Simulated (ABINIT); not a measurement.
The system is TaN.

```
CELL_PARAMETERS angstrom
0.00000 2.21132 2.21132
2.21132 0.00000 2.21132
2.21132 2.21132 0.00000
ATOMIC_POSITIONS crystal
Ta 0.50000 0.50000 0.50000
N 0.00000 0.00000 0.00000
```

The cell comes from a database or a generator and needn't be the stable form of this composition.

Base run:

| Quantity | Value |
| --- | --- |
| Program | ABINIT 10.8.3 (patched build) |
| Functional | r2SCAN |
| Potentials or basis | SG15 NC PBE v1.2 |
| Cutoff | 1306 eV |
| k mesh | 10 × 10 × 10 |
| Occupations | fermi-dirac, width 0.05 eV |
| Spin | no spin polarisation |

Its results: band gap on the k mesh none (metal or under the smearing width); pressure -16.2 GPa.

**Question.** The run is repeated on the same cell with these changes: potentials or basis from SG15 NC PBE v1.2 to JTH PAW PBE v2.0; cutoff from 1306 eV to 844 eV; valence electrons from 32 to 18. What comes out?

**Answer.** Band gap on the k mesh none (metal or under the smearing width); pressure -3.9 GPa.

Caveats: spin-orbit coupling is left out, which moves the levels of the heavy elements; the potentials were made for another functional, which shifts forces and pressure (some runs); the PAW data sets were made with another functional, which shifts forces and pressure a little (some runs).

Timing: of two timed runs behind this (r2SCAN band structure; inputs of 2 atoms), the shorter needed 55 s of wall time and the longer 96 s, on 4 MPI ranks of Intel Xeon 6975P-C (Granite Rapids). Launch command: `mpirun --bind-to none -np 4 abinit run.abi > log 2>&1`. The hosts were shared with other jobs, which can slow a run.
